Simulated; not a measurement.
The system is SnO2.

```
CELL_PARAMETERS angstrom
4.78800 0.00000 0.00000
0.00000 4.86658 0.00000
0.00000 0.00000 3.24090
ATOMIC_POSITIONS crystal
Sn 0.00000 0.00000 0.00000
Sn 0.50000 0.50000 0.50000
O 0.70815 0.67896 0.00000
O 0.20814 0.82104 0.50000
O 0.79185 0.17896 0.50000
O 0.29185 0.32104 0.00000
```

The cell is a database's computed one.

Base run:

| Quantity | Value |
| --- | --- |
| Program | unnamed code |
| Functional | r2SCAN |
| Potentials or basis | all-electron LAPW, scalar-relativistic |
| Cutoff | 365 eV (chosen from the basis error) |
| Basis error allowed | 0.002 eV/atom |
| k mesh | 6 × 6 × 8 |
| Occupations | fermi-dirac, width 0.05 eV |
| Spin | no spin polarisation |

Its results: band gap on the k mesh 1.40 eV, direct; pressure -8.2 GPa; largest force 0.134 eV/Å.

Problem. The run is repeated on the same cell with these changes: functional from r2SCAN to LDA. What comes out?

Solution. Band gap on the k mesh 0.69 eV, direct; pressure -11.1 GPa; largest force 0.170 eV/Å.

r2SCAN gives the wider gap, since meta-GGAs in the generalised Kohn-Sham scheme recover part of the derivative discontinuity.

Caveats: spin-orbit coupling is left out, which moves the levels of the heavy elements.

Wall times with 6 atoms in the input: LDA band structure, 46 s; r2SCAN band structure, 52 s. They ran on 4 threads of Arm Neoverse V1. The times give a sense of scale, and aren't a controlled comparison. The hosts were shared, so the times are rough. The program was a development build.
